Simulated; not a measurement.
**BaPbO3 from LDA upwards**

The starting cell is an entry of the Crystallography Open Database (1976):

```xyz
10
Lattice="-3.0035 4.2380 3.0315 3.0035 -4.2380 3.0315 3.0035 4.2380 -3.0315" Properties=species:S:1:pos:R:3 pbc="T T T"
Ba    3.0035   -2.1190    3.0115
Ba    0.0000    6.3570    0.0200
Pb    0.0000    0.0000    3.0315
Pb    3.0035    0.0000    0.0000
O     1.5017   -0.2653    1.5157
O    -1.5017    4.5033    1.5157
O     1.5018    4.5033    1.5157
O     1.5017    3.9727   -1.5157
O     0.0000    2.1190    2.6999
O     3.0035    2.1190    0.3316
```

Atoms and cell were relaxed at zero pressure with plane-wave PAW DFT (one set of PAW datasets, made under PBE, for all functionals; 420 eV, r2SCAN 500 eV; 5×5×5 Γ-centred mesh, fermi-dirac occupations of width 0.100 eV; no spin polarisation, no spin-orbit coupling, no dispersion correction), keeping the symmetry (Imma, No. 74).

Q: Which functional gives the smallest cell, and how wide is the spread?

A: The relaxed conventional cells:

| functional | a (Å) | b (Å) | c (Å) | volume (Å³/atom) | formation energy (eV/atom) |
| --- | --- | --- | --- | --- | --- |
| LDA | 5.956 | 8.423 | 6.055 | 15.19 | -2.016 |
| PBEsol | 6.023 | 8.515 | 6.113 | 15.67 | -1.773 |
| PBE | 6.120 | 8.654 | 6.202 | 16.42 | -1.675 |
| r2SCAN | 6.048 | 8.536 | 6.120 | 15.80 | -1.910 |
| the entry | 6.007 | 8.476 | 6.063 | 15.43 | – |

LDA gives the smallest volume and PBE the largest, 8.1 % more, the usual order, since LDA overbinds and PBE's gradient terms loosen the lattice. Against the entry's volume: LDA -1.6 %, PBEsol +1.6 %, PBE +6.4 %, r2SCAN +2.3 %; PBEsol and LDA come about as near. The formation energies span 0.34 eV an atom, lowest under LDA.

Caveats: each relaxation keeps the start's symmetry, so a distorted cell may lie lower; computed cells are at 0 K with fixed nuclei, while the entry holds thermal expansion, often some tenths of a per cent in volume and more in soft crystals; no spin-orbit coupling, which moves formation energies of heavy elements; formation energies are at zero smearing against the elements' usual phases under the same functional, gases as free molecules, uncorrected.

Run times: 5 timed runs behind this (inputs of 10 atoms) took 24 to 36 s of wall time each (median 24 s), on 4 threads of Intel Xeon at 2.6 GHz (Ice Lake). Launch command: `dft run input.yaml --threads 4 --pin off --max-ram 10240MiB --backend cpu --events-out ev --progress --plain --runs-dir out`. The hosts were shared, and the program was a development build.
